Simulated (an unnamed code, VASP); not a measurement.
## One calculation of LiO2, two programs

```
Li O
1.0
     0.00000    2.34450    2.34450
     2.34450    0.00000    2.34450
     2.34450    2.34450    0.00000
Li O
1 2
Cartesian
  0.0000 0.0000 0.0000
  1.1723 1.1723 1.1723
  3.5168 3.5168 3.5168
```

Alike in both runs: task electric field gradients; functional PBE; k mesh 9 × 9 × 9; occupations fermi-dirac, width 0.02 eV; no spin polarisation.

|  | VASP | unnamed code |
| --- | --- | --- |
| version | VASP 6.6.1 | unnamed code |
| potentials or method | VASP PAW PBE potentials, release 64 (Li_sv, O), cutoff 520 eV | all-electron PAW with datasets made for the crystal, scalar-relativistic |

```csv
,VASP,unnamed code,unnamed code less VASP
Vzz of the field gradient on the site that differs most (V/Å²),0.0,0.0,0.00
```

The unnamed code ran all-electron here, so the differences hold the error of VASP's frozen core and of both bases.

Caveats: an odd number of electrons without spin polarisation forces a metal; a magnetic or distorted state may lie lower.
